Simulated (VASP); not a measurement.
# Energy difference of two geometries: k-point groups that do not divide the ranks

KPAR splits the MPI ranks into groups of one size, so it has to divide their number.

Each of these inputs has this fault, where another one for the same material works.

| Material | Functional | What happens |
|---|---|---|
| Zn, P6_3/mmc (no. 194) | LDA | stops |
| Bi₂Se₃, R-3m (no. 166) | PBE | stops |
| Ni₃Si, Pm-3m (no. 221) | PBE | stops |

VASP's message: «M_divide: can not subdivide 4 nodes by 3».

The input for Zn that works:

INCAR:
```
SYSTEM = Zn
GGA      = CA             ! functional
ISMEAR   = 1              ! smearing method
SIGMA    = 0.1            ! smearing width, eV
LWAVE    = .FALSE.        ! write WAVECAR
LCHARG   = .FALSE.        ! write CHGCAR
ISIF     = 2              ! what is computed and relaxed
PREC     = Accurate       ! precision mode
LASPH    = .TRUE.         ! aspherical terms in the spheres
LREAL    = .FALSE.        ! projectors in reciprocal space
ALGO     = Normal         ! electronic algorithm
EDIFF    = 1E-6           ! SCF threshold, eV
NELM     = 120            ! most SCF steps
GGA_COMPAT= .FALSE.      
ENCUT    = 360            ! plane-wave cutoff, eV
KPAR     = 4             
```

KPOINTS:
```
Automatic mesh
0
Gamma
  16 16 8
  0 0 0
```

POSCAR.step1:
```
Zn
1.0
    2.6700000000      0.0000000000      0.0000000000
   -1.3350000000      2.3122878281      0.0000000000
    0.0000000000      0.0000000000      4.9660000000
Zn
2
Direct
    0.6666666667      0.3333333333      0.7500000000
    0.3333333333      0.6666666667      0.2500000000
```

POSCAR.step2:
```
Zn
1.0
    2.6700000000      0.0000000000      0.0000000000
   -1.3350000000      2.3122878281      0.0000000000
    0.0000000000      0.0000000000      4.9163400000
Zn
2
Direct
    0.6666666700      0.3333333300      0.7500000000
    0.3333333300      0.6666666700      0.2580547700
```

Commands (each step's output is kept before the next begins):
```
cat potpaw_LDA.64/Zn/POTCAR > POTCAR
cp POSCAR.step1 POSCAR
mpirun -np 4 vasp_std > vasp.out
cp POSCAR.step2 POSCAR
mpirun -np 4 vasp_std > vasp.out
```

Changes against the working input:
```
- KPAR = 4
+ KPAR = 3
```

The faulty run was also given a lower NELM, to keep it short.
